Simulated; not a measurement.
TiNi: frozen-core PAW against all-electron methods

```
Ti Ni
1.0
     2.88400    0.00000    0.00000
     0.00000    4.11000    0.00000
    -0.65731    0.00000    4.61846
Ti Ni
2 2
Direct
  0.43900 0.75000 0.73300
  0.56100 0.25000 0.26700
  0.03400 0.75000 0.17000
  0.96600 0.25000 0.83000
```

Atom numbers follow the list: Ti1, Ti2, Ni3, Ni4.

The cell is COD entry 1523323, as deposited and not checked against the literature; nothing was relaxed.

All numbers are computed: DFT, PBE, PAW with the program's default frozen-core files, scalar-relativistic; DFT, PBE, all-electron PAW with datasets made for the crystal, scalar-relativistic; DFT, PBE, all-electron LAPW, scalar-relativistic.

For PAW: a Γ-centred 13×9×8 k mesh, Fermi–Dirac smearing of 0.05 eV, cutoff 420 eV, spin-polarised from start moments Ni3 1.5, Ni4 1.5 μB (the moments died away, and the run ended non-magnetic). The crystal-made all-electron datasets (AE datasets) take a cutoff of 320 eV at this cell. LAPW targets a basis error of 1 meV/atom. The runs share mesh, smearing and spin set-up. Plane-wave (PAW) pressures include the program's estimate of the Pulay term.

Stress and pressure are positive in compression.

Levels count from the Fermi level.

```tsv
quantity	PAW	AE datasets	LAPW
pressure (GPa)	2.76	2.71	2.71
stress xx (GPa)	4.09	4.04	4.04
stress yy (GPa)	1.53	1.46	1.46
stress zz (GPa)	2.66	2.63	2.62
stress xz (GPa)	1.36	1.36	1.36
force on Ti1, z (eV/Å)	-0.751	-0.751	-0.751
force on Ni3, z (eV/Å)	0.330	0.333	0.333
highest filled level at Γ (eV)	-0.232	-0.233	-0.233
lowest empty level at Γ (eV)	0.279	0.279	0.279
highest filled level at C2 (eV)	-0.188	-0.188	-0.188
lowest empty level at C2 (eV)	0.953	0.952	0.952
```

PAW's pressure differs from the LAPW value by +0.05 GPa. Datasets made for the crystal and LAPW share parts of one code, so their agreement isn't an independent check.

Timing: 3 timed runs behind this (inputs of 4 atoms) needed 2.3 to 9.6 min of wall time each, on one thread of Arm Neoverse V2. Launch command: `dft run input.yaml --threads 1 --pin off --max-ram 6144MiB --backend cpu --events-out ev --progress --plain --runs-dir out`. The hosts were shared, and the program was a development build.
